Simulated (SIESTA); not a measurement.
MnAu2 under changes of volume

One of the cells (16.196 Å³/atom); the others are scaled copies at fixed shape and fractional positions:

```
Au Mn
1.0
    -1.68150    1.68150    4.29600
     1.68150   -1.68150    4.29600
     1.68150    1.68150   -4.29600
Au Mn
2 1
Cartesian
  0.0000 0.0000 5.5848
  0.0000 0.0000 3.0072
  0.0000 0.0000 0.0000
```

| Item | Value |
| --- | --- |
| Program | SIESTA 5.4.2 |
| Functional | LDA |
| Potentials or basis | PseudoDojo 0.4 standard (LDA files) |
| Basis | DZP (energy shift 0.003 Ry; two zetas on semicore shells) |
| Grid cutoff | 800 Ry |
| Energy shift | 0.003 Ry |
| k mesh | 8 × 8 × 8 |
| Occupations | fermi-dirac, width 0.05 eV |
| Spin | collinear spin, ferromagnetic start |
| Starting moments | [0.0, 0.0, 4.0] μB |

| volume (Å³/atom) | energy over the lowest point (meV/atom) | pressure (GPa) | moment (μB per cell) | largest force (eV/Å) |
| --- | --- | --- | --- | --- |
| 15.224 | 14.14 | 7.7 | 3.86 | 2.872 |
| 15.548 | 3.10 | 3.5 | 3.90 | 2.643 |
| 15.872 | 0.00 | -0.3 | 3.93 | 2.418 |
| 16.196 | 3.99 | -3.5 | 3.97 | 2.224 |
| 16.520 | ? | ? | ? | ? |
| 16.843 | 29.68 | -8.8 | 4.04 | 1.880 |
| 17.167 | 49.76 | -11.0 | 4.08 | 1.720 |

**Question.** What does the run at 16.520 Å³/atom give?

**Answer.** Energy over the lowest point 14.17 meV/atom; pressure -6.4 GPa; moment 4.00 μB per cell; largest force 2.052 eV/Å.

Worked out: A Birch-Murnaghan fit of order 3 (a polynomial in V^(-2/3)) to the other rows has its minimum at 15.84 Å³/atom with B0 = V·E''(V) = 172 GPa and B' = 5.7 at fixed shape and positions, which overstates the stiffness. It gives 14.18 meV/atom at 16.520 Å³/atom, against the run's 14.17, and -dE/dV = -6.4 GPa, against -6.4. A straight line through the other rows of the moment, of slope 0.112 μB per Å³/atom, gives 4.01 μB, against the run's 4.00.

Energies are extrapolated to zero smearing.

Caveats: short orbitals over semicore shells can move pressures by several GPa; the basis of atomic orbitals isn't converged, which shifts pressures, moduli and gaps; forces of over 1 eV/Å show positions far from the minimum, so gaps and moduli don't describe the material at rest.

Time and hardware: 7 timed runs behind this (LDA single point; inputs of 3 atoms) took 2.1 to 2.5 min of wall time each (median 2.2 min), on one thread of Intel Xeon 6975P-C (Granite Rapids). Launch command of the longest: `siesta MnAu2.fdf > MnAu2.out 2>&1`. The hosts were shared with other jobs.
